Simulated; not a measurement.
Write the native input for the program that does the following.

| Property | Result |
| --- | --- |
| Task | single point |
| Functional | PBE |
| Potentials or basis | built-in PAW |
| Cutoff | 420 eV (not typed: the program's choice for these potentials) |
| k mesh | 10 × 10 × 5 |
| Occupations | gaussian, width 0.026 eV |
| Spin | no spin polarisation |

The system is CuO (Tenorite).

```xyz
4
Lattice="2.3418 -1.7113 0.0000 2.3418 1.7113 0.0000 -0.8500 0.0000 5.0579" Properties=species:S:1:pos:R:3 pbc="T T T"
Cu    0.7459   -0.8557    2.5289
Cu    1.1709    0.8557    0.0000
O     1.7043    0.2793    3.7934
O     2.1293   -0.2793    1.2645
```

These files were run (other wordings do the same):

input.yaml

```yaml
crystal:
  lattice:
    - [2.34185, -1.7113, 0.0]
    - [2.34185, 1.7113, 0.0]
    - [-0.8500274268, 0.0, 5.0578693947]
  atoms:
    - { symbol: Cu, position: [0.5, 0.0, 0.5] }
    - { symbol: Cu, position: [0.0, 0.5, 0.0] }
    - { symbol: O, position: [0.4184, 0.5816, 0.75] }
    - { symbol: O, position: [0.5816, 0.4184, 0.25] }
hamiltonian:
  xc: pbe
  pseudopotentials: { kind: paw }
kpoints:
  mp_grid: { grid: [10, 10, 5] }
scf:
  occupations: { method: gaussian, width: 0.026 }
output:
  forces: true
  stress: true
  eigenvalues: true
```

Potentials or basis: built-in PAW.

The run is started by

```console
$ dft run input.yaml --threads 2 --pin off --max-ram 5632MiB --backend cpu --events-out ev --progress --plain --runs-dir out
```

Results of the run:

| Item | Value |
| --- | --- |
| Pressure | 5.7 GPa |
| Largest force | 0.261 eV/Å |
| Band gap on the k mesh | none (metal or under the smearing width) |

Caveat: the pressure holds a Pulay correction of +0.7 GPa for the finite cutoff; the run has no spin polarisation; semilocal functionals often make such compounds metallic where correlation or magnetic order opens a gap, which also shifts bond lengths.

It took 8.6 s on 2 threads of Intel(R) Xeon(R) Processor @ 2.50GHz (Skylake/Cascade Lake) (shared host), peak memory 0.43 GiB.
